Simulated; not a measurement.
LaS:

```
CELL_PARAMETERS angstrom
0.00000 2.92700 2.92700
2.92700 0.00000 2.92700
2.92700 2.92700 0.00000
ATOMIC_POSITIONS crystal
La 0.00000 0.00000 0.00000
S 0.50000 0.50000 0.50000
```

| Quantity | Value |
| --- | --- |
| Program | unnamed code |
| Task | relaxation of cell and atoms |
| Functional | PBEsol0 |
| Potentials or basis | built-in PAW |
| Cutoff | 420 eV (not typed: the program's choice for these potentials) |
| k mesh | 4 × 4 × 4 |
| Occupations | fermi-dirac, width 0.05 eV |
| Spin | no spin polarisation |

At the start: volume 25.08 Å³/atom.

**Question.** Where does the relaxation end?

**Answer.** It ends after 4 steps and the volume is 24.51 Å³/atom (-2.3 %); space group Fm-3m (No. 225, to 0.05 Å).

The path:
```csv
step,energy change (eV),largest force (eV/Å),volume (Å³)
1,0.0000,0.0000,50.15
2,-0.0074,0.0000,49.08
3,-0.0075,0.0000,49.02
4,-0.0074,0.0000,49.02
```

Final structure:
```xyz
2
Lattice="0.0000 2.9048 2.9048 2.9048 0.0000 2.9048 2.9048 2.9048 0.0000" Properties=species:S:1:pos:R:3 pbc="T T T"
La    0.0000    0.0000    0.0000
S     2.9048    2.9048    2.9048
```

Caveat: the k mesh is coarse (spacing up to 0.46 Å⁻¹), so the values aren't converged, least of all with exact exchange; the magnetic or orbital state may not be the lowest; the plane-wave basis is chosen anew once the cell has moved, so the energies of steps on either side of that aren't comparable; the PAW data sets come from PBE, with cores solved anew for the run's functional, which leaves a small shift of forces and pressure.

Run time: the PBEsol0 cell relaxation behind this (2 atoms in its input) took 27 s (wall time) on 2 threads of Intel Xeon 6975P-C (Granite Rapids), with a peak memory of 0.75 GiB. Command: `dft run input.yaml --threads 2 --pin off --max-ram 5632MiB --backend cpu --events-out ev --progress --plain --runs-dir out`. The host was shared, and the program was a development build.
